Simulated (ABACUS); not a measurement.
# PIr2 (Fm-3m) in ABACUS: reference runs, part 2 of 2

ABACUS 3.10.1.

**4. Equation of state, PBE, 13.28 Å³/atom (volume scaled by 0.94)**

File INPUT:

```
INPUT_PARAMETERS
suffix              PIr2
calculation         scf
basis_type          pw
pseudo_dir          ./
symmetry            1
dft_functional      pbe
ecutwfc             68
pseudo_rcut         10
nspin               1
nbands              24
ks_solver           dav
smearing_method     fd
smearing_sigma      0.00367493
scf_thr             1e-08
scf_nmax            100
mixing_type         broyden
mixing_beta         0.7
cal_force           1
cal_stress          1
kpar                4
```

File STRU:

```
ATOMIC_SPECIES
Ir 192.2170 Ir.upf
P 30.9738 P.upf

LATTICE_CONSTANT
1.8897261246

LATTICE_VECTORS
0.0000000000 2.7110045559 2.7110045559
2.7110045559 0.0000000000 2.7110045559
2.7110045559 2.7110045559 0.0000000000

ATOMIC_POSITIONS
Direct

Ir
0.0
2
0.7500000000 0.7500000000 0.7500000000 1 1 1
0.2500000000 0.2500000000 0.2500000000 1 1 1

P
0.0
1
0.0000000000 0.0000000000 0.0000000000 1 1 1
```

File KPT:

```
K_POINTS
0
Gamma
8 8 8 0 0 0
```

Potentials or basis: PseudoDojo NC SR 0.4.1 PBE standard, plane waves.

Run with:

```console
$ OMP_NUM_THREADS=1 mpirun -np 4 abacus > log
```

running log:

```text
ABACUS v3.10.1

               Atomic-orbital Based Ab-initio Computation at UStc

 ------------------------------------------------------------------------------------

 READING GENERAL INFORMATION
                           global_out_dir = OUT.PIr2/
                           global_in_card = INPUT
                               pseudo_dir = ./
                              orbital_dir =
                                    DSIZE = 4
                                    GSIZE = 1

 READING UNITCELL INFORMATION
                                    ntype = 2
                  lattice constant (Bohr) = 1.88973
              lattice constant (Angstrom) = 1

 READING ATOM TYPE 1
                               atom label = Ir
                      L=0, number of zeta = 1
                      L=1, number of zeta = 1
[... 356 lines left out ...]
       3       -27.0513     0.00390625
       4       -27.0513     0.00390625
       5       -27.0513     0.00390625
       6       -26.7016     0.00390625
[... 146 lines left out ...]
      23        26.3980    2.27066e-36
      24        28.2803    1.01506e-52

[... levels at 2 further k points ...]

------------------------------------------------------------------------------------------
 TOTAL-FORCE (eV/Angstrom)
------------------------------------------------------------------------------------------
                       Ir1         0.0000000000         0.0000000000         0.0000000000
                       Ir2         0.0000000000         0.0000000000         0.0000000000
                        P1         0.0000000000         0.0000000000         0.0000000000
------------------------------------------------------------------------------------------

----------------------------------------------------------------
 TOTAL-STRESS (KBAR)
----------------------------------------------------------------
       307.3877588212        -0.0000000000        -0.0000000000
        -0.0000000000       307.3877588212         0.0000000000
        -0.0000000000         0.0000000000       307.3877588212
----------------------------------------------------------------
 TOTAL-PRESSURE: 307.387759 KBAR

 --------------------------------------------
 !FINAL_ETOT_IS -6456.5903816135933084 eV
 --------------------------------------------
```

What came out:

- Free energy: -6456.5904 eV
- Pressure: 30.7 GPa
- Band gap on the k mesh: none (metal or under the smearing width)

**5. Equation of state, PBE, 13.57 Å³/atom (volume scaled by 0.96)**

INPUT is that of step 4.

Changes to STRU since step 4:

```diff
@@ -8,5 +8,5 @@
 LATTICE_VECTORS
-0.0000000000 2.7110045559 2.7110045559
-2.7110045559 0.0000000000 2.7110045559
-2.7110045559 2.7110045559 0.0000000000
+0.0000000000 2.7300967663 2.7300967663
+2.7300967663 0.0000000000 2.7300967663
+2.7300967663 2.7300967663 0.0000000000
```

KPT is that of step 4.

Run with:

```console
$ OMP_NUM_THREADS=1 mpirun -np 4 abacus > log
```

The run converged. Its results:

```yaml
Free_energy: -6456.7305 eV
Pressure: 22.3 GPa
Band_gap_on_the_k_mesh: none (metal or under the smearing width)
```

**6. Equation of state, PBE, 13.85 Å³/atom (volume scaled by 0.98)**

INPUT is that of step 5.

Changes to STRU since step 5:

```diff
@@ -8,5 +8,5 @@
 LATTICE_VECTORS
-0.0000000000 2.7300967663 2.7300967663
-2.7300967663 0.0000000000 2.7300967663
-2.7300967663 2.7300967663 0.0000000000
+0.0000000000 2.7489256148 2.7489256148
+2.7489256148 0.0000000000 2.7489256148
+2.7489256148 2.7489256148 0.0000000000
```

KPT is that of step 5.

Potentials or basis: PseudoDojo NC SR 0.4.1 PBE standard, plane waves.

Run with:

```console
$ OMP_NUM_THREADS=1 mpirun -np 4 abacus > log
```

The run converged. Its results:

- Free energy: -6456.8285 eV
- Pressure: 14.8 GPa
- Band gap on the k mesh: none (metal or under the smearing width)

**7. Equation of state, PBE, 14.13 Å³/atom**

INPUT is that of step 6.

Changes to STRU since step 6:

```diff
@@ -8,5 +8,5 @@
 LATTICE_VECTORS
-0.0000000000 2.7489256148 2.7489256148
-2.7489256148 0.0000000000 2.7489256148
-2.7489256148 2.7489256148 0.0000000000
+0.0000000000 2.7675000000 2.7675000000
+2.7675000000 0.0000000000 2.7675000000
+2.7675000000 2.7675000000 0.0000000000
```

KPT is that of step 6.

Run with:

```console
$ OMP_NUM_THREADS=1 mpirun -np 4 abacus > log
```

Hardware: 4 MPI ranks of AMD EPYC 9R45 (Zen 5), shared host.

The run converged. Its results:

| Quantity | Value |
| --- | --- |
| Free energy | -6456.8889 eV |
| Pressure | 8.1 GPa |
| Band gap on the k mesh | none (metal or under the smearing width) |

**8. Equation of state, PBE, 14.41 Å³/atom (volume scaled by 1.02)**

INPUT is that of step 7.

Changes to STRU since step 7:

```diff
@@ -8,5 +8,5 @@
 LATTICE_VECTORS
-0.0000000000 2.7675000000 2.7675000000
-2.7675000000 0.0000000000 2.7675000000
-2.7675000000 2.7675000000 0.0000000000
+0.0000000000 2.7858283487 2.7858283487
+2.7858283487 0.0000000000 2.7858283487
+2.7858283487 2.7858283487 0.0000000000
```

KPT is that of step 7.

Run with:

```console
$ OMP_NUM_THREADS=1 mpirun -np 4 abacus > log
```

Hardware: 4 MPI ranks of AMD EPYC 9R45 (Zen 5), shared host.

The run converged. Its results:

* Free energy: -6456.9158 eV
* Pressure: 2.1 GPa
* Band gap on the k mesh: none (metal or under the smearing width)

**9. Equation of state, PBE, 14.70 Å³/atom (volume scaled by 1.04)**

INPUT is that of step 8.

Changes to STRU since step 8:

```diff
@@ -8,5 +8,5 @@
 LATTICE_VECTORS
-0.0000000000 2.7858283487 2.7858283487
-2.7858283487 0.0000000000 2.7858283487
-2.7858283487 2.7858283487 0.0000000000
+0.0000000000 2.8039186501 2.8039186501
+2.8039186501 0.0000000000 2.8039186501
+2.8039186501 2.8039186501 0.0000000000
```

KPT is that of step 8.

Potentials or basis: PseudoDojo NC SR 0.4.1 PBE standard, plane waves.

Run with:

```console
$ OMP_NUM_THREADS=1 mpirun -np 4 abacus > log
```

Hardware: 4 MPI ranks of AMD EPYC 9R45 (Zen 5), shared host.

It converged, with:

```yaml
Free_energy: -6456.9129 eV
Pressure: -3.2 GPa
Band_gap_on_the_k_mesh: none (metal or under the smearing width)
```

**10. Equation of state, PBE, 14.98 Å³/atom (volume scaled by 1.06)**

INPUT is that of step 9.

Changes to STRU since step 9:

```diff
@@ -8,5 +8,5 @@
 LATTICE_VECTORS
-0.0000000000 2.8039186501 2.8039186501
-2.8039186501 0.0000000000 2.8039186501
-2.8039186501 2.8039186501 0.0000000000
+0.0000000000 2.8217784861 2.8217784861
+2.8217784861 0.0000000000 2.8217784861
+2.8217784861 2.8217784861 0.0000000000
```

KPT is that of step 9.

Run with:

```console
$ OMP_NUM_THREADS=1 mpirun -np 4 abacus > log
```

Results (log left out):

- Free energy: -6456.8834 eV
- Pressure: -7.9 GPa
- Band gap on the k mesh: none (metal or under the smearing width)

**11. Equation of state, PBE**

This step only gathers the single runs of the series.

What came out:

```
Equilibrium volume                      : 14.52 Å³/atom
Bulk modulus                            : 277 GPa
Pressure derivative of the bulk modulus : 4.9
```

Energy against volume, from the lowest point:
| volume (Å³/atom) | energy (meV/atom) |
| --- | --- |
| 13.283 | 108.48 |
| 13.566 | 61.76 |
| 13.848 | 29.10 |
| 14.131 | 8.96 |
| 14.414 | 0.00 |
| 14.696 | 0.98 |
| 14.979 | 10.82 |

Spin-orbit coupling is left out, which matters for the levels of Ir. Zero-point motion and thermal expansion aren't in these numbers.

**12. Summary**

| task | cell | gap on the mesh (eV) | pressure (GPa) |
| --- | --- | --- | --- |
| single point | as given | none | 8.1 |
| single point | atoms moved at random, drawn with an rms of 0.05 Å | none | 8.5 |
| equation of state | as given | - | - |

Alike in all rows: level PBE; potentials or basis PseudoDojo NC SR 0.4.1 PBE standard, plane waves; no spin polarisation; k mesh 8 × 8 × 8; cutoff (eV) 925; smearing fermi-dirac 0.05 eV.

Absolute energies hang on the potentials; compare differences alone.
